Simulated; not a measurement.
A run of the program is set up as follows.

The input input.yaml:

```yaml
crystal:
  lattice:
    - [3.2832070688, 0.0, 0.0]
    - [-1.6416035344, 2.8433407275, 0.0]
    - [0.0, 0.0, 13.76861158]
  atoms:
    - { symbol: Sn, position: [0.6666666667, 0.3333333333, 0.25] }
    - { symbol: Sn, position: [0.3333333333, 0.6666666667, 0.75] }
    - { symbol: Nb, position: [0.6666666667, 0.3333333333, 0.91668429] }
    - { symbol: Nb, position: [0.6666666667, 0.3333333333, 0.58331571] }
    - { symbol: Nb, position: [0.3333333333, 0.6666666667, 0.41668429] }
    - { symbol: Nb, position: [0.3333333333, 0.6666666667, 0.08331571] }
    - { symbol: C, position: [0.0, 0.0, 0.5] }
    - { symbol: C, position: [0.0, 0.0, 0.0] }
hamiltonian:
  xc: pbesol
  pseudopotentials: { kind: paw }
kpoints:
  mp_grid: { grid: [9, 9, 2] }
  band_path:
    path:
      - [[0.0, 0.0, 0.0], [0.5, 0.0, 0.0], [0.3333333333, 0.3333333333, 0.0], [0.0, 0.0, 0.0], [0.0, 0.0, 0.5], [0.5, 0.0, 0.5], [0.3333333333, 0.3333333333, 0.5], [0.0, 0.0, 0.5]]
      - [[0.5, 0.0, 0.5], [0.5, 0.0, 0.0]]
      - [[0.3333333333, 0.3333333333, 0.0], [0.3333333333, 0.3333333333, 0.5]]
    npoints: 10
scf:
  occupations: { method: fermi_dirac, width: 0.05 }
  n_extra_bands: 20
output:
  forces: true
  stress: true
  eigenvalues: true
  fatbands: true
  write_density: true
  write_potential: true
  elf: true
  volumetric_format: npy
```

Potentials or basis: built-in PAW.

Run with:

```sh
$ dft run input.yaml --threads 4 --pin off --max-ram 11264MiB --backend cpu --events-out ev --progress --plain --runs-dir out
```

Q: Estimate the band gap on the k mesh.

A: None (metal or under the smearing width).

Q: Estimate the pressure.

A: -6.5 GPa.

Levels at the corners of the path, in eV from the Fermi level:
```
point  band 41  band 42  band 43  band 44  band 45  band 46  band 47  band 48
    Γ    -0.78    -0.78    -0.56    -0.32     0.52     0.52     0.79     0.79
    M    -2.50    -2.44     0.54     0.87     1.38     1.39     1.71     1.88
    K    -2.72    -2.72    -1.65    -0.07    -0.07     0.05     0.83     0.83
    Γ    -0.78    -0.78    -0.56    -0.32     0.52     0.52     0.79     0.79
    A    -0.79    -0.79    -0.42    -0.42     0.65     0.65     0.65     0.65
    L    -2.47    -2.47     0.85     0.85     1.15     1.15     1.85     1.85
    H    -2.49    -2.49    -0.94    -0.94    -0.20    -0.20     1.19     1.19
    A    -0.79    -0.79    -0.42    -0.42     0.65     0.65     0.65     0.65
    L    -2.47    -2.47     0.85     0.85     1.15     1.15     1.85     1.85
    M    -2.50    -2.44     0.54     0.87     1.38     1.39     1.71     1.88
    K    -2.72    -2.72    -1.65    -0.07    -0.07     0.05     0.83     0.83
    H    -2.49    -2.49    -0.94    -0.94    -0.20    -0.20     1.19     1.19
```

Caveat: spin-orbit coupling is left out, which moves the levels of the heavy elements; the PAW data sets come from PBE, with cores solved anew for the run's functional, which leaves a small shift of forces and pressure.

The PBEsol band structure behind this (8 atoms in its input) took 11 s on 4 threads of Arm Neoverse V2, with a peak memory of 0.76 GiB. The host was shared with other jobs. The program was a development build.
